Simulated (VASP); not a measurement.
**La7H16 (a cell with a defect): single point with PBE**

Crystal: La7H16 (a cell with a defect).

```xyz
23
Lattice="0.0000 5.5963 5.5963 5.5963 0.0000 5.5963 5.5963 5.5963 0.0000" Properties=species:S:1:pos:R:3 pbc="T T T"
H     1.1081    1.1171    1.6882
H     4.1655    4.1731    4.2264
H     4.4785    4.4866    1.6873
H     7.0159    7.0240    4.2258
H     4.1822    1.4137    4.2101
H     6.9359    4.2540    7.0528
H     6.7054    4.4868    3.9135
H     9.7617    7.0253    6.9720
H     1.4034    4.1911    4.2101
H     4.2476    6.9448    7.0516
H     4.4780    6.7125    3.9144
H     7.0166    9.7720    6.9721
H     4.1816    4.1899    6.9879
H     6.9367    6.9447    9.7415
H     6.9998    7.0074    6.9883
H     9.8423    9.8519    9.7428
La   -0.0049    0.0045   -0.0368
La    2.8340    0.0043    2.8005
La    5.5921    2.7621    2.8005
La   -0.0061    2.8413    2.8017
La    2.7540    5.5989    2.8009
La    2.7912    2.8011    5.5993
La    5.5911    5.5981    5.6386
```

- Program: VASP 6.6.1
- Task: single point
- Functional: PBE
- Potentials or basis: VASP PAW PBE potentials, release 64 (H, La)
- Cutoff: 520 eV
- k mesh: 2 × 2 × 2
- Occupations: fermi-dirac, width 0.05 eV
- Spin: no spin polarisation
- Dipole correction: no
- Further INCAR settings: LREAL = Auto; ALGO = Fast; EDIFF = 1e-06; NBANDS = 64

| Quantity | Value |
| --- | --- |
| Pressure | 2.9 GPa |
| Largest force | 0.017 eV/Å |
| Band gap on the k mesh | none (metal or under the smearing width) |

Forces in eV/Å, atoms in the order of the input:
```
H   -0.002 -0.001  0.002
H    0.001  0.001 -0.001
H    0.002  0.002  0.002
H    0.000  0.001  0.000
H    0.000 -0.001  0.000
H   -0.001  0.001  0.001
H   -0.002  0.002 -0.002
H    0.000 -0.001  0.001
H    0.000 -0.001  0.000
H    0.001 -0.001  0.001
H    0.001 -0.003 -0.001
H    0.000 -0.001  0.000
H    0.000  0.000  0.000
H    0.000 -0.001 -0.001
H    0.001  0.001 -0.001
H    0.001  0.001 -0.001
La   0.000 -0.001  0.009
La  -0.017 -0.001  0.000
La  -0.001  0.008  0.001
La   0.003 -0.009 -0.001
La   0.001  0.000 -0.001
La   0.009  0.003 -0.001
La   0.004  0.003 -0.008
```

Levels at points of the mesh, in eV from the Fermi level:
```
           k point  band 43  band 44  band 45  band 46  band 47  band 48  band 49  band 50  band 51  band 52
(0.00, 0.00, 0.00)    -1.96    -1.96    -1.09    -1.09    -0.71     1.09     1.09     1.09     1.20     1.20
(0.50, 0.00, 0.00)    -2.90    -2.06    -0.27    -0.27    -0.24     0.29     0.39     0.39     1.34     1.34
(0.00, 0.50, 0.00)    -2.90    -2.06    -0.27    -0.27    -0.24     0.29     0.39     0.39     1.34     1.34
(0.00, 0.00, 0.50)    -2.90    -2.06    -0.27    -0.27    -0.24     0.29     0.39     0.39     1.34     1.34
(0.50, 0.50, 0.50)    -2.90    -2.06    -0.27    -0.27    -0.24     0.29     0.39     0.39     1.34     1.34
(0.50, 0.50, 0.00)    -2.80    -2.80    -0.36    -0.04     0.33     0.52     0.52     0.63     1.13     1.16
(0.00, 0.50, 0.50)    -2.80    -2.80    -0.36    -0.04     0.33     0.52     0.52     0.63     1.13     1.16
(0.50, 0.00, 0.50)    -2.80    -2.80    -0.36    -0.04     0.33     0.52     0.52     0.63     1.13     1.16
```

Wall time 27 min on 1 thread of Intel(R) Xeon(R) 6975P-C (Granite Rapids), on a shared host, peak memory 0.56 GiB.

Caveat: the k mesh is coarse (spacing up to 0.49 Å⁻¹), so the values aren't converged. The run has no spin-orbit coupling, so splittings on La are missing.
